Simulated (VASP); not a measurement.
Runs of VASP 6.6.1 on HfBe2. Symmetry: P6/mmm, No. 191, hexagonal system. The conventional cell has a = 3.780 Å, b = 3.780 Å, c = 3.170 Å, α = 90.00°, β = 90.00°, γ = 120.00°. Hf (site symmetry 6/mmm) is surrounded by 12 Be at 2.70 Å. Be (site symmetry -6m2) is surrounded by 3 Be at 2.18 Å. The cell comes from a database or a generator and needn't be the stable form of this composition.

```tsv
task	cell	k mesh	cutoff (eV)	gap on the mesh (eV)	pressure (GPa)	relaxed volume (Å³/atom)
single point	P6/mmm, 13.07 Å³/atom	6 × 6 × 6	520	none	-4.2	-
single point	P6/mmm, 12.65 Å³/atom	6 × 6 × 6	520	none	0.0	-
relaxation of cell and atoms	relaxed	15 × 15 × 14	600	none	-0.1	12.65
single point	P6/mmm, 12.65 Å³/atom	15 × 15 × 14	520	none	0.0	-
relaxation of cell and atoms	relaxed	6 × 6 × 6	600	none	0.1	(a)
```

Alike in all rows: level PBE+D3(BJ); potentials or basis VASP PAW PBE potentials, release 64 (Hf_pv, Be); no spin polarisation; smearing gaussian 0.1 eV.

**Question.** Fill in the values left out.

**Answer.** (a) 12.64.

Caveats: pairwise dispersion overbinds metals, which lowers pressure and volume.

A k mesh can miss the band edges, and the runs leave out spin-orbit coupling on Hf.

A gap of «none» marks a metal or a gap under the smearing width.

Wall time of the runs with 3 atoms in the input: PBE+D3(BJ) single point (3 runs), 11 to 57 s each; PBE+D3(BJ) cell relaxation (2 runs), 30 s to 3.5 min each. They ran on one MPI rank of Intel Xeon Platinum 8488C (Sapphire Rapids). Launch command: `mpirun -np 1 vasp_std > vasp.out`. Each time covers all that its run computed. The hosts were shared with other jobs, which can slow a run.
